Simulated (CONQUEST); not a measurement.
HgSe under changes of volume

One of the cells (28.067 Å³/atom); the others are scaled copies at fixed shape and fractional positions:

```
Hg Se
1.0
     4.29780    0.00000    0.00000
     0.00000    4.29780    0.00000
     0.00000    0.00000    6.07800
Hg Se
2 2
Direct
  0.00000 0.00000 0.00000
  0.50000 0.50000 0.50000
  0.00000 0.50000 0.25000
  0.50000 0.00000 0.75000
```

| Quantity | Value |
| --- | --- |
| Program | CONQUEST 1.3 |
| Functional | PBEsol |
| Potentials or basis | PseudoDojo NC PBEsol, DZP, grid of 48 × 48 × 60 points |
| k mesh | 6 × 6 × 5 |
| Occupations | fermi-dirac, width 0.05 eV |
| Spin | no spin polarisation |

```tsv
volume (Å³/atom)	energy over the lowest point (meV/atom)	pressure (GPa)
26.383	59.06	7.2
26.944	36.96	5.4
27.505	?	?
28.067	9.48	2.6
28.628	2.68	1.3
29.189	0.00	0.2
29.751	0.81	-0.7
```

Task: What does the run at 27.505 Å³/atom give?

Result: Energy over the lowest point 20.73 meV/atom; pressure 3.9 GPa.

Worked out: A Birch-Murnaghan fit of order 3 (a polynomial in V^(-2/3)) to the other rows has its minimum at 29.33 Å³/atom with B0 = V·E''(V) = 51 GPa and B' = 5.4. It gives 20.67 meV/atom at 27.505 Å³/atom, against the run's 20.73, and -dE/dV = 3.9 GPa, against 3.9.

Energies are extrapolated to zero smearing.

Caveats: the basis of atomic orbitals isn't converged, which shifts pressures, moduli and gaps; the run breaks the cell's symmetry a little (some runs).

Cost: 7 timed runs behind this (PBEsol equation of state) took 46 to 60 s of wall time each (median 54 s), on one thread of Intel Xeon Platinum 8488C (Sapphire Rapids). Launch command: `OMP_NUM_THREADS=1 Conquest`. The hosts were shared with other jobs.
